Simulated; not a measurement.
# SrBrF: the cell at several levels of theory

An exercise on one series of results from a longer session: the logs are not shown, and one member is left open.

The runs shown are made with an electronic-structure code. PAW datasets, plane waves, zero pressure. (Simulation; spin polarisation is off.)

### The cell

It is tetragonal, P4/nmm (No. 129); a = 4.224 Å, c = 7.382 Å in the conventional setting, 21.95 Å³ an atom. Sr has 4 F at 2.51 Å and 5 Br at 3.23–3.43 Å; Br has 5 Sr at 3.23–3.43 Å and 4 F at 3.34 Å and 4 Br at 3.71 Å; F has 4 Sr at 2.51 Å and 4 Br at 3.34 Å.

The structure in full:

```
CELL_PARAMETERS angstrom
4.22393 0.00000 0.00000
0.00000 4.22393 0.00000
0.00000 0.00000 7.38159
ATOMIC_POSITIONS crystal
Sr 0.00000 0.50000 0.81510
Sr 0.50000 0.00000 0.18490
Br 0.50000 0.00000 0.64895
Br 0.00000 0.50000 0.35105
F 0.50000 0.50000 0.00000
F 0.00000 0.00000 0.00000
```

The first run:

File input.yaml:

```yaml
crystal:
  lattice:
    - [4.22392934, 0.0, 0.0]
    - [0.0, 4.22392934, 0.0]
    - [0.0, 0.0, 7.38159496]
  atoms:
    - { symbol: Sr, position: [0.0, 0.5, 0.81510162] }
    - { symbol: Sr, position: [0.5, 0.0, 0.18489838] }
    - { symbol: Br, position: [0.5, 0.0, 0.64895357] }
    - { symbol: Br, position: [0.0, 0.5, 0.35104643] }
    - { symbol: F, position: [0.5, 0.5, 0.0] }
    - { symbol: F, position: [0.0, 0.0, 0.0] }
kpoints:
  mp_grid: { grid: [6, 6, 4] }
hamiltonian:
  xc: pbe
scf:
  occupations: { method: fermi_dirac, width: 0.02 }
relax:
  f_tol: 0.005
  cell: {}
```

Command:

```bash
> dft run input.yaml --threads 4 --pin off --max-ram 5529MiB --backend cpu --events-out ev --progress --plain --runs-dir out
```

Steps of the session up to this table: Relaxation with PBE; Relaxation with r2SCAN; Relaxing with PBEsol; Relaxing with LDA.

One of the session's tables, all rows but one given; the rest of the session is left out.

| level | a (Å) | c (Å) | volume (Å³/atom) |
| --- | --- | --- | --- |
| PBE | 4.239 | 7.579 | 22.697 |
| r2SCAN | 4.218 | 7.407 | 21.960 |
| PBEsol | ? | ? | ? |
| LDA | 4.118 | 7.134 | 20.162 |

Q: Estimate the row for PBEsol from the others.

**Answer.** a (Å): 4.176; c (Å): 7.299; volume (Å³/atom): 21.209. In the column «a (Å)» it lies between LDA (4.118) and r2SCAN (4.218).

In words: From the start to the first minimum the volume moved by +3.4 %. LDA gives the smallest cell and PBE the largest; they differ by 12.6 % in volume, a mean of 4.0 % in length.

Wall times with 6 atoms in the input: LDA relaxation, 14 s; PBE relaxation, 16 s; PBEsol relaxation, 19 s; r2SCAN relaxation, 36 s. They ran on 4 threads of Intel Xeon Platinum 8259CL (Skylake/Cascade Lake). Each time covers all that its run computed. The hosts were shared, and the program was a development build.
